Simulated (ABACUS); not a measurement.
MnRh: equation of state with PBE

The system is MnRh.

```
Rh Mn
1.0
     3.04400    0.00000    0.00000
     0.00000    3.04400    0.00000
     0.00000    0.00000    3.04400
Rh Mn
1 1
Cartesian
  1.5220 1.5220 1.5220
  0.0000 0.0000 0.0000
```

```yaml
Program: ABACUS 3.10.1
Task: equation of state
Functional: PBE
Potentials_or_basis: PseudoDojo NC SR 0.4.1 PBE standard
Cutoff: 1320 eV
Density_cutoff: 5279 eV
Basis: plane waves
k_mesh: 9 × 9 × 9
Occupations: fermi-dirac, width 0.05 eV
Spin: collinear spin, ferromagnetic start
Starting_moments: "[0.6, 4.0] μB"
```

```json
{
  "Equilibrium volume": "14.01 Å³/atom",
  "Bulk modulus": "181 GPa",
  "Pressure derivative of the bulk modulus": "4.8"
}
```

Energy against volume, from the lowest point:
| volume (Å³/atom) | energy (meV/atom) |
| --- | --- |
| 13.257 | 25.12 |
| 13.539 | 9.25 |
| 13.821 | 1.14 |
| 14.103 | 0.00 |
| 14.385 | 5.08 |
| 14.667 | 15.66 |
| 14.949 | 31.08 |

All runs of the series together: 3.8 min on 4 threads of Intel(R) Xeon(R) Platinum 8259CL CPU @ 2.50GHz (Skylake/Cascade Lake), with other jobs on the host.
